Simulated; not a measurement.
# NiO2 (C2/m): notebook

One crystal, NiO2, is run at these levels: r2SCAN, PBE; tasks: single point, equation of state, phonons.

Program: an electronic-structure code. These are calculated values, not measurements. Logs are shortened: lines on timing, memory, paths and dates and some standing lists are left out, and cuts for length are marked.

### 1 Starting point

The structure is monoclinic, space group C2/m (No. 12). Conventional cell: a = 4.875 Å, b = 2.814 Å, c = 4.802 Å, α = 90.00°, β = 109.55°, γ = 90.00°. Ni (site symmetry 2/m) is surrounded by 6 O at 1.92 to 1.95 Å. Around O (site symmetry m) lie 3 Ni at 1.92 to 1.95 Å.

### 2 Single point, r2SCAN, collinear spin, ferromagnetic start, 9.73 Å³/atom (volume scaled by 0.94)

input.yaml

```yaml
crystal:
  lattice:
    - [2.3879370572, -1.3783266343, 0.0]
    - [2.3879370572, 1.3783266343, 0.0]
    - [-1.5745105776, 0.0, 4.4329266379]
  atoms:
    - { symbol: Ni, position: [0.0, 0.0, 0.0], spin: 1.0 }
    - { symbol: O, position: [0.262, 0.262, 0.769] }
    - { symbol: O, position: [0.738, 0.738, 0.231] }
hamiltonian:
  xc: r2scan
  pseudopotentials: { kind: paw }
magnetization:
  spin_polarized: true
kpoints:
  mp_grid: { grid: [11, 11, 6] }
scf:
  occupations: { method: fermi_dirac, width: 0.05 }
output:
  forces: true
  stress: true
  eigenvalues: true
  write_density: true
  write_potential: true
  elf: true
  volumetric_format: npy
```

Potentials or basis: built-in PAW.

Launch:

```
dft run input.yaml --threads 2 --pin off --max-ram 5632MiB --backend cpu --events-out ev --progress --plain --runs-dir out
```

What it wrote:

```text
Warning: RAYON_NUM_THREADS=2 ignored (pool sized by the plan → 2); use --threads N
Engine: dft, x86_64-unknown-linux-gnu
Pseudopotentials: kind: paw
Pseudopotential: Ni, paw, valence charge 18, recommended cutoff 500 eV (meta_gga), Ni.paw
Pseudopotential: O, paw, valence charge 6, recommended cutoff 500 eV (meta_gga), O.paw
Functional definition: r2SCAN
  parameter k0 = 0.174
  parameter k1 = 0.065
  parameter a1 = 4.9479
  exchange = r2scan_x(k0 = k0, k1 = k1, a1 = a1)
  correlation = r2scan_c
Crystal: 3 atoms, lattice volume = 29.181 Å³
Basis set: ecut = 500 eV, 707 PW (Γ), exchange–correlation on 96×96×144 points (64 copies of the dense FFT grid, shifted against one another)
Bands: 20, of which v1, the nominal top of the filled ones, is band 15 counted from 1 (14 counted from 0)
Symmetry: 4 space group operations
Space group: C2/m (ITA 12), of the structure as read, at distance tolerance 3.1e-5 Å
Magnetic group: BNS 12.58 (UNI 65), of the structure as read, at distance tolerance 3.1e-5 Å
k-points: 204 of 726
Non-local potential: Ni, projectors of the file, l = 0: 3, l = 1: 2, l = 2: 3, l = 3: 1
Non-local potential: O, projectors of the file, l = 0: 2, l = 1: 2, l = 2: 1
PAW form: soft (Blöchl's): semilocal exchange-correlation on the pseudo side does not see the compensation charge
PAW frozen core: Ni, regenerated for the run's functional (the file was generated under x = pbe(κ = 0.804, μ = 0.2195149727645171), c = pbe(β = 0.06672455060314922))
PAW frozen core: O, regenerated for the run's functional (the file was generated under x = pbe(κ = 0.804, μ = 0.2195149727645171), c = pbe(β = 0.06672455060314922))
PAW one-centre angular grid: Ni, 590 points (default); XC on 160 Gauss nodes
PAW one-centre angular grid: O, 302 points (default); XC on 160 Gauss nodes
Initial density: superposition of atomic densities (chi_scale 0.1, normalization cell, long waves kept (reshape's long-wave potential 0.18 eV rms))
Starting moments: Σ|m| = 1 μB on 1 of 3 sites
Initial wavefunctions: pseudopotential atomic-orbital guess
Functional: x = r2scan, c = r2scan; τ floored in thin density (d = 2e-4 eV/Å³)
SCF iter   1: F=—  HF=-6977.996702 eV  |F-HF|=—  |Δ(HF+E_count)|=         —  Δρ=1.50e-1 (↑7.43e-2 ↓1.50e-1)  dr2=1.08e1  dr2_τ=3.27e-2  dr2_m=7.16e-1  M=0.039 μB ∫|m|=0.696 μB  β_m=0.31  ethr=3.10e-3  ⟨swp⟩=5.5  Hψ=35670  notcnv=0
Mixer restart at iter 1: flushing history
preconditioner: auto → none  [metal: Δε(μ)=0.039 eV  Ē_g=15.238 eV  σ=0.050 eV  W_gap=0.19  n_scr=8 (ndim 8)  ℏωp=32.2 eV  f_vac=0.052  D(μ)=0.44/eV (n_scr^D=2)  sad-step TF]
SCF iter   2: F=—  HF=-6979.108892 eV  |F-HF|=—  |Δ(HF+E_count)|=    1.11e0  Δρ=6.88e-2 (↑4.55e-2 ↓6.88e-2)  dr2=1.33e0  dr2_τ=2.38e-2  dr2_m=4.57e-1  M=0.010 μB ∫|m|=0.639 μB  β_m=0.30  ethr=3.10e-3  ⟨swp⟩=3.5  Hψ=21319  notcnv=0  defer=164  κ⁻¹=1.0e0(r=1)
SCF iter   3: F=—  HF=-6979.448516 eV  |F-HF|=—  |Δ(HF+E_count)|=   3.40e-1  Δρ=4.20e-2 (↑3.56e-2 ↓4.20e-2)  dr2=3.35e-1  dr2_τ=7.51e-3  dr2_m=2.28e-1  M=0.000 μB ∫|m|=0.558 μB  β_m=0.30  ethr=3.10e-3  ⟨swp⟩=2.0  Hψ=13251  notcnv=0  defer=178  κ⁻¹=3.2e-2(r=2)
SCF iter   4: F=—  HF=-6979.693405 eV  |F-HF|=—  |Δ(HF+E_count)|=   2.45e-1  Δρ=2.06e-2 (↑2.06e-2 ↓9.96e-3)  dr2=2.88e-2  dr2_τ=5.39e-4  dr2_m=4.78e-2  M=0.000 μB ∫|m|=0.425 μB  β_m=0.35  ethr=1.12e-3  ⟨swp⟩=3.3  Hψ=16289  notcnv=0  defer=180  κ⁻¹=3.5e-3(r=3)
SCF iter   5: F=—  HF=-6979.747298 eV  |F-HF|=—  |Δ(HF+E_count)|=         —  Δρ=1.58e-2 (↑1.58e-2 ↓1.15e-2)  dr2=7.84e-3  dr2_τ=4.40e-4  dr2_m=4.79e-2  M=0.000 μB ∫|m|=0.277 μB  β_m=0.30  ethr=9.60e-5  ⟨swp⟩=2.9  Hψ=17265  notcnv=0  defer=162
Mixer restart at iter 5: flushing history
SCF iter   6: F=—  HF=-6979.752419 eV  |F-HF|=—  |Δ(HF+E_count)|=   5.12e-3  Δρ=1.35e-2 (↑1.35e-2 ↓9.51e-3)  dr2=3.91e-3  dr2_τ=2.40e-4  dr2_m=3.46e-2  M=0.000 μB ∫|m|=0.242 μB  β_m=0.30  ethr=2.61e-5  ⟨swp⟩=2.8  Hψ=12837  notcnv=0  defer=162  κ⁻¹=1.0e0(r=1)
SCF iter   7: F=—  HF=-6979.762679 eV  |F-HF|=—  |Δ(HF+E_count)|=   1.03e-2  Δρ=4.84e-3 (↑3.97e-3 ↓4.84e-3)  dr2=1.87e-3  dr2_τ=6.23e-5  dr2_m=4.94e-3  M=0.000 μB ∫|m|=0.115 μB  β_m=0.30  ethr=1.30e-5  ⟨swp⟩=2.5  Hψ=16789  notcnv=0  defer=160  κ⁻¹=1.6e-2(r=2)
SCF iter   8: F=—  HF=-6979.762929 eV  |F-HF|=—  |Δ(HF+E_count)|=   2.50e-4  Δρ=3.09e-3 (↑3.09e-3 ↓2.75e-3)  dr2=3.04e-4  dr2_τ=3.01e-5  dr2_m=2.21e-3  M=0.000 μB ∫|m|=0.081 μB  β_m=0.30  ethr=6.23e-6  ⟨swp⟩=2.4  Hψ=12655  notcnv=0  defer=128  κ⁻¹=1.6e-2(r=3)
SCF iter   9: F=—  HF=-6979.763074 eV  |F-HF|=—  |Δ(HF+E_count)|=   1.45e-4  Δρ=1.42e-3 (↑1.18e-3 ↓1.42e-3)  dr2=6.75e-4  dr2_τ=6.27e-6  dr2_m=1.34e-4  M=0.000 μB ∫|m|=0.024 μB  β_m=0.30  ethr=1.01e-6  ⟨swp⟩=2.5  Hψ=16302  notcnv=0  defer=128  κ⁻¹=1.6e-3(r=4)
SCF iter  10: F=—  HF=-6979.763511 eV  |F-HF|=—  |Δ(HF+E_count)|=   4.37e-4  Δρ=1.05e-3 (↑9.20e-4 ↓1.05e-3)  dr2=4.06e-4  dr2_τ=3.59e-6  dr2_m=7.25e-5  M=-0.000 μB ∫|m|=0.017 μB  β_m=0.30  ethr=1.01e-6  ⟨swp⟩=1.9  Hψ=10798  notcnv=0  defer=94  κ⁻¹=4.0e-4(r=5)
SCF iter  11: F=—  HF=-6979.763965 eV  |F-HF|=—  |Δ(HF+E_count)|=   4.54e-4  Δρ=1.19e-4 (↑1.14e-4 ↓1.19e-4)  dr2=2.95e-6  dr2_τ=9.62e-8  dr2_m=8.10e-7  M=-0.000 μB ∫|m|=0.001 μB  β_m=0.30  ethr=1.01e-6  ⟨swp⟩=2.0  Hψ=13486  notcnv=0  defer=97  κ⁻¹=6.0e-6(r=6)
SCF iter  12: F=—  HF=-6979.763968 eV  |F-HF|=—  |Δ(HF+E_count)|=   3.43e-6  Δρ=7.74e-5 (↑7.74e-5 ↓7.16e-5)  dr2=1.95e-6  dr2_τ=2.61e-8  dr2_m=2.26e-7  M=-0.000 μB ∫|m|=0.000 μB  β_m=0.30  ethr=9.83e-9  ⟨swp⟩=2.1  Hψ=13615  notcnv=0  defer=87  κ⁻¹=4.1e-6(r=7)
SCF iter  13: F=—  HF=-6979.763973 eV  |F-HF|=—  |Δ(HF+E_count)|=   4.26e-6  Δρ=3.69e-5 (↑3.49e-5 ↓3.69e-5)  dr2=6.47e-7  dr2_τ=3.45e-9  dr2_m=7.61e-8  M=-0.000 μB ∫|m|=0.000 μB  β_m=0.30  ethr=6.49e-9  ⟨swp⟩=2.0  Hψ=12867  notcnv=0  defer=86  κ⁻¹=1.0e-6(r=8)
SCF iter  14: F=—  HF=-6979.763973 eV  |F-HF|=—  |Δ(HF+E_count)|=   3.32e-7  Δρ=1.91e-5 (↑9.01e-6 ↓1.91e-5)  dr2=9.11e-8  dr2_τ=7.41e-10  dr2_m=1.73e-8  M=-0.000 μB ∫|m|=0.000 μB  β_m=0.30  ethr=2.16e-9  ⟨swp⟩=2.2  Hψ=11805  notcnv=0  defer=86  κ⁻¹=3.2e-7(r=8)
SCF iter  15: F=—  HF=-6979.763973 eV  |F-HF|=—  |Δ(HF+E_count)|=   7.86e-8  Δρ=2.89e-6 (↑2.19e-6 ↓2.89e-6)  dr2=1.31e-9  dr2_τ=4.74e-11  dr2_m=8.58e-10  M=-0.000 μB ∫|m|=0.000 μB  β_m=0.30  ethr=3.04e-10  ⟨swp⟩=2.4  Hψ=14281  notcnv=0  defer=86  κ⁻¹=4.7e-7(r=8)
SCF iter  16: F=—  HF=-6979.763973 eV  |F-HF|=—  |Δ(HF+E_count)|=  9.35e-10  Δρ=1.58e-6 (↑1.58e-6 ↓1.51e-6)  dr2=9.52e-10  dr2_τ=1.81e-11  dr2_m=2.42e-10  M=-0.000 μB ∫|m|=0.000 μB  β_m=0.30  ethr=4.37e-12  ⟨swp⟩=2.1  Hψ=13525  notcnv=0  defer=86  κ⁻¹=9.4e-8(r=8)
SCF iter  17: F=—  HF=-6979.763973 eV  |F-HF|=—  |Δ(HF+E_count)|=  2.28e-10  Δρ=1.43e-6 (↑1.43e-6 ↓1.32e-6)  dr2=1.64e-9  dr2_τ=7.68e-12  dr2_m=3.40e-11  M=-0.000 μB ∫|m|=0.000 μB  β_m=0.30  ethr=3.17e-12  ⟨swp⟩=6.3  Hψ=46686  notcnv=0  κ⁻¹=4.8e-8(r=8)
SCF iter  18: F=-6979.763973 eV  HF=-6979.763973 eV  |F-HF|=2.18e-11  |Δ(HF+E_count)|=  6.82e-11  Δρ=3.02e-7 (↑3.02e-7 ↓2.45e-7)  dr2=9.09e-12  dr2_τ=4.98e-13  dr2_m=1.34e-11  M=-0.000 μB ∫|m|=0.000 μB  ethr=3.17e-12  ⟨swp⟩=6.2  Hψ=38665  notcnv=0
SCF 1 converged in 18 iterations: F = -6979.763973 eV  dr2 = 9.09e-12
WARN: the starting moments were not kept: the SCF closed with an absolute magnetisation of 5.3e-6 μB, where they sum to 1 μB in size (1 site). That is at most 0.1 of that sum. Measured as dr2_m measures the in/out step, that magnetisation stands 2.1e-11 eV from none, at or under the dr2_threshold of 1.0e-7 eV: it is no larger than a step whose dr2_m would equal this threshold. The system may hold no moment; this SCF shows only that its start led to no more than that. To try another start: raise the starting moments (crystal.atoms[].spin, magnetization.per_species, magnetization.initial_magnetization, or on a non-collinear deck that types none of these the spinor_matrix: blocks that start its atoms; where the total moment is fixed, keep their sum and leave initial_magnetization as it is; typed ones take the place of any that the run laid by itself, positive ones on a crystal's lanthanoids without a Hubbard term where scf.initial_density.shell_occupations: [] is typed) or, if the notice of its spin-set hold's release reads "site moments contracting" or "site moments show no strong build", lengthen the hold (scf.mixing.spin_hold: { on: { confirm: 4 } }). Each may lead to a state that holds a moment. A second SCF, from the converged charge density, with the starting moments and any scf.initial_density.shell_occupations laid on it anew, would have followed, and was not run: the deck does not ask for one (magnetization.retry_lost_moments is false, the default). To let it run, set magnetization.retry_lost_moments: true and run the deck again, where that key's refused combinations let it; where memory then withholds it, that run's warning says so.
this state was not tested for a lower state beside it, because the mixer in use, unlike msr1, does not test its closes by its own steps (another_mixer; see scf.mixing.algorithm and scf.lower_state_search)
SCF converged after 18 iterations
Magnetization: -0.0000 μB (15.0000 up, 15.0000 down)
Absolute magnetization: 0.0000 μB (∫|ρ↑−ρ↓|, with the PAW one-centre terms)
Spin contamination: 0.0000 ħ² per cell (⟨S²⟩ above its minimum at these occupations)
Per-site moments (μB) at R_I (Å): [(6.727306053700004e-7, 0.7767516706743904), (-8.286413024816634e-8, 0.7767516706743904), (-8.28641301662353e-8, 0.7767516706743904)]
Free energy (F): -6979.763973 eV
Harris-Foulkes:  -6979.763973 eV  (|F-HF|=2.18e-11)
Internal energy: -6979.763973 eV  (E = F + TS)
E sigma→0 (E₀):  -6979.763973 eV
Entropy (-TS):   -0.000000 eV (-0.000 meV/atom)
Fermi energy:    8.419564 eV
--- Per-component energies (eV) ---
  E_band       = -510.389939
  E_kinetic    = 623.220863
  E_local      = -5611.446820  (includes V_loc(G=0)·N_el)
  E_nonlocal   = 724.467368
  E_hartree    = 2333.721517
  E_xc         = -224.014789
  E_vxc        = -325.761750  (∫ρ·V_xc dr)
  E_paw        = -1951.106015  (= ΣΔE_a)
  E_vpaw       = -610.239419  (= ΣTr[D̂ρ^β])
  E_aug_tail   = 0.002386  (compensation charges beyond the density's cutoff)
  E_vtau       = 21.924372  (kinetic-family band-sum trace: ∫τ·v_τ [+ j·A + Jᵃ·Aᵃ] dr)
  E_ewald      = -2874.244532
  E_core_change = -0.363950  (= ΣΔE_core)
  E_smearing   = -0.000000  (= −TS)
  E_closure    = 0.000000  (closes the sum)
  Σ components = -6979.763973   (vs F -6979.763973, Δ=0.00e0)
--- Forces (eV/Å), atoms counted from 1 ---
  atom   1  Ni     0.00000000     0.00000000     0.00000000
  atom   2  O     -0.29119443    -0.00000000     1.59248042
  atom   3  O      0.29119443     0.00000000    -1.59248042
  max |Σ_I F_I| component: 5.55e-17 eV/Å
--- Stress (GPa, compression-positive) ---
       -5.941799      -0.000000       3.136558
       -0.000000      -3.585516       0.000000
        3.136559       0.000000     -14.537960
  P = ⅓ Tr σ = -8.0218 GPa (-80.218 kbar)
--- Band table (eV; the first three rows and the last of 408) ---
  k-point 0 ↑: bands = ["-100.0185", "-58.9353", "-58.9107", "-58.7995", "-12.5163", "-10.3185", "1.6265", "2.7919", "2.8626", "5.4680", "5.5361", "6.9655", "7.0713", "7.1446", "7.5050", "10.1686", "10.3136", "16.5642", "20.0401", "25.1138"]
  k-point 1 ↑: bands = ["-100.0185", "-58.9353", "-58.9107", "-58.7995", "-12.4604", "-10.4093", "1.8456", "2.8003", "2.8689", "5.4696", "5.5379", "6.6709", "7.0400", "7.1213", "7.4732", "10.1819", "10.3334", "16.9324", "20.0027", "25.0202"]
  k-point 2 ↑: bands = ["-100.0185", "-58.9353", "-58.9107", "-58.7995", "-12.3328", "-10.6050", "2.3667", "2.8173", "2.8817", "5.4732", "5.5418", "5.9925", "6.9779", "7.0741", "7.4361", "10.2079", "10.3724", "17.8089", "19.7637", "24.8550"]
  k-point 203 ↓: bands = ["-100.0131", "-58.9659", "-58.9520", "-58.7908", "-10.6616", "-10.4894", "1.6122", "2.8137", "3.5457", "3.7411", "5.1786", "5.5114", "6.0926", "6.2475", "6.8718", "9.5769", "10.0143", "21.8551", "22.5575", "23.9532"]
```

Wall time 1.9 min (2 threads of Intel Xeon at 2.50GHz (Skylake/Cascade Lake), shared host); peak memory 0.62 GiB.

What came out:

```yaml
Free_energy: -6979.7640 eV
Pressure: -8.0 GPa
Largest_force: 1.619 eV/Å
Band_gap_on_the_k_mesh: 1.22 eV, indirect (least direct gap 1.39 eV)
Net_moment: 0.00 μB per cell
Absolute_moment: 0.00 μB per cell
```

Caveat: the magnetic or orbital state may not be the lowest; odd divisions of the mesh miss points on the zone boundary, where band edges often lie, so the gap on the mesh can be too wide; the PAW data sets come from PBE, with cores solved anew for the run's functional, which leaves a small shift of forces and pressure; forces of over 1 eV/Å show positions far from the minimum, so gaps and moduli don't describe the material at rest; the starting moments weren't kept.

### 3 Single point, r2SCAN, collinear spin, ferromagnetic start, 9.93 Å³/atom (volume scaled by 0.96)

input.yaml: that of step 2 with these lines changed.

```diff
@@ -2,5 +2,5 @@
   lattice:
-    - [2.3879370572, -1.3783266343, 0.0]
-    - [2.3879370572, 1.3783266343, 0.0]
-    - [-1.5745105776, 0.0, 4.4329266379]
+    - [2.4047540694, -1.3880334797, 0.0]
+    - [2.4047540694, 1.3880334797, 0.0]
+    - [-1.5855990456, 0.0, 4.4641454596]
   atoms:
@@ -22,5 +22 @@
   eigenvalues: true
-  write_density: true
-  write_potential: true
-  elf: true
-  volumetric_format: npy
```

Potentials or basis: built-in PAW.

Launch:

```
dft run input.yaml --threads 2 --pin off --max-ram 5632MiB --backend cpu --events-out ev --progress --plain --runs-dir out
```

Run time: 92 s. Hardware: 2 threads of Intel Xeon at 2.50GHz (Skylake/Cascade Lake), shared host; peak memory 0.62 GiB.

It converged, with:

* Free energy: -6979.7252 eV
* Pressure: -11.9 GPa
* Largest force: 1.839 eV/Å
* Band gap on the k mesh: 1.19 eV, indirect (least direct gap 1.36 eV)
* Net moment: 0.00 μB per cell
* Absolute moment: 0.00 μB per cell

Caveat: the magnetic or orbital state may not be the lowest; odd divisions of the mesh miss points on the zone boundary, where band edges often lie, so the gap on the mesh can be too wide; the PAW data sets come from PBE, with cores solved anew for the run's functional, which leaves a small shift of forces and pressure; forces of over 1 eV/Å show positions far from the minimum, so gaps and moduli don't describe the material at rest; the starting moments weren't kept.

### 4 Single point, r2SCAN, collinear spin, ferromagnetic start, 10.14 Å³/atom (volume scaled by 0.98)

input.yaml: that of step 3 with these lines changed.

```diff
@@ -2,5 +2,5 @@
   lattice:
-    - [2.4047540694, -1.3880334797, 0.0]
-    - [2.4047540694, 1.3880334797, 0.0]
-    - [-1.5855990456, 0.0, 4.4641454596]
+    - [2.4213391044, -1.3976064269, 0.0]
+    - [2.4213391044, 1.3976064269, 0.0]
+    - [-1.596534557, 0.0, 4.4949336426]
   atoms:
```

Launch:

```
dft run input.yaml --threads 2 --pin off --max-ram 5632MiB --backend cpu --events-out ev --progress --plain --runs-dir out
```

Wall time 82 s (2 threads of Intel Xeon at 2.50GHz (Skylake/Cascade Lake), shared host); peak memory 0.63 GiB.

It converged, with:

* Free energy: -6979.6721 eV
* Pressure: -15.4 GPa
* Largest force: 2.041 eV/Å
* Band gap on the k mesh: 1.17 eV, indirect (least direct gap 1.33 eV)
* Net moment: 0.00 μB per cell
* Absolute moment: 0.00 μB per cell

Caveat: the magnetic or orbital state may not be the lowest; odd divisions of the mesh miss points on the zone boundary, where band edges often lie, so the gap on the mesh can be too wide; the PAW data sets come from PBE, with cores solved anew for the run's functional, which leaves a small shift of forces and pressure; forces of over 1 eV/Å show positions far from the minimum, so gaps and moduli don't describe the material at rest; the starting moments weren't kept.

### 5 Single point, r2SCAN, collinear spin, ferromagnetic start, 10.35 Å³/atom

input.yaml: that of step 4 with these lines changed.

```diff
@@ -2,5 +2,5 @@
   lattice:
-    - [2.4213391044, -1.3976064269, 0.0]
-    - [2.4213391044, 1.3976064269, 0.0]
-    - [-1.596534557, 0.0, 4.4949336426]
+    - [2.4377, -1.40705, 0.0]
+    - [2.4377, 1.40705, 0.0]
+    - [-1.6073222799, 0.0, 4.5253057372]
   atoms:
```

Launch:

```
dft run input.yaml --threads 2 --pin off --max-ram 5632MiB --backend cpu --events-out ev --progress --plain --runs-dir out
```

It took 98 s on 2 threads of Intel Xeon at 2.50GHz (Skylake/Cascade Lake), shared host; peak memory 0.65 GiB.

The run converged. Its results:

| Property | Result |
| --- | --- |
| Free energy | -6979.6066 eV |
| Pressure | -18.4 GPa |
| Largest force | 2.226 eV/Å |
| Band gap on the k mesh | 1.14 eV, indirect (least direct gap 1.30 eV) |
| Net moment | 0.00 μB per cell |
| Absolute moment | 0.00 μB per cell |

Caveat: the magnetic or orbital state may not be the lowest; odd divisions of the mesh miss points on the zone boundary, where band edges often lie, so the gap on the mesh can be too wide; the PAW data sets come from PBE, with cores solved anew for the run's functional, which leaves a small shift of forces and pressure; forces of over 1 eV/Å show positions far from the minimum, so gaps and moduli don't describe the material at rest; the starting moments weren't kept.

### 6 Single point, r2SCAN, collinear spin, ferromagnetic start, 10.55 Å³/atom (volume scaled by 1.02)

input.yaml: that of step 5 with these lines changed.

```diff
@@ -2,5 +2,5 @@
   lattice:
-    - [2.4377, -1.40705, 0.0]
-    - [2.4377, 1.40705, 0.0]
-    - [-1.6073222799, 0.0, 4.5253057372]
+    - [2.4538441791, -1.4163684835, 0.0]
+    - [2.4538441791, 1.4163684835, 0.0]
+    - [-1.6179671085, 0.0, 4.5552755228]
   atoms:
@@ -22 +22,5 @@
   eigenvalues: true
+  write_density: true
+  write_potential: true
+  elf: true
+  volumetric_format: npy
```

Potentials or basis: built-in PAW.

Launch:

```
dft run input.yaml --threads 2 --pin off --max-ram 5632MiB --backend cpu --events-out ev --progress --plain --runs-dir out
```

Run time: 1.7 min. Hardware: 2 threads of Intel Xeon at 2.50GHz (Skylake/Cascade Lake), shared host; peak memory 0.64 GiB.

Results (log left out):

- Free energy: -6979.5299 eV
- Pressure: -21.1 GPa
- Largest force: 2.395 eV/Å
- Band gap on the k mesh: 1.12 eV, indirect (least direct gap 1.27 eV)
- Net moment: 0.00 μB per cell
- Absolute moment: 0.00 μB per cell

Caveat: the magnetic or orbital state may not be the lowest; odd divisions of the mesh miss points on the zone boundary, where band edges often lie, so the gap on the mesh can be too wide; the PAW data sets come from PBE, with cores solved anew for the run's functional, which leaves a small shift of forces and pressure; forces of over 1 eV/Å show positions far from the minimum, so gaps and moduli don't describe the material at rest; the starting moments weren't kept.

### 7 Single point, r2SCAN, collinear spin, ferromagnetic start, 10.76 Å³/atom (volume scaled by 1.04)

input.yaml: that of step 6 with these lines changed.

```diff
@@ -2,5 +2,5 @@
   lattice:
-    - [2.4538441791, -1.4163684835, 0.0]
-    - [2.4538441791, 1.4163684835, 0.0]
-    - [-1.6179671085, 0.0, 4.5552755228]
+    - [2.4697786787, -1.4255659391, 0.0]
+    - [2.4697786787, 1.4255659391, 0.0]
+    - [-1.6284736829, 0.0, 4.5848560628]
   atoms:
```

Launch:

```
dft run input.yaml --threads 2 --pin off --max-ram 5632MiB --backend cpu --events-out ev --progress --plain --runs-dir out
```

Run time: 82 s. Hardware: 2 threads of Intel Xeon at 2.50GHz (Skylake/Cascade Lake), shared host; peak memory 0.66 GiB.

The run converged. Its results:

| Item | Value |
| --- | --- |
| Free energy | -6979.4435 eV |
| Pressure | -23.5 GPa |
| Largest force | 2.549 eV/Å |
| Band gap on the k mesh | 1.10 eV, indirect (least direct gap 1.24 eV) |
| Net moment | 0.00 μB per cell |
| Absolute moment | 0.00 μB per cell |

Caveat: the magnetic or orbital state may not be the lowest; odd divisions of the mesh miss points on the zone boundary, where band edges often lie, so the gap on the mesh can be too wide; the PAW data sets come from PBE, with cores solved anew for the run's functional, which leaves a small shift of forces and pressure; forces of over 1 eV/Å show positions far from the minimum, so gaps and moduli don't describe the material at rest; the starting moments weren't kept.

(Part 1 of 2 ends here.)
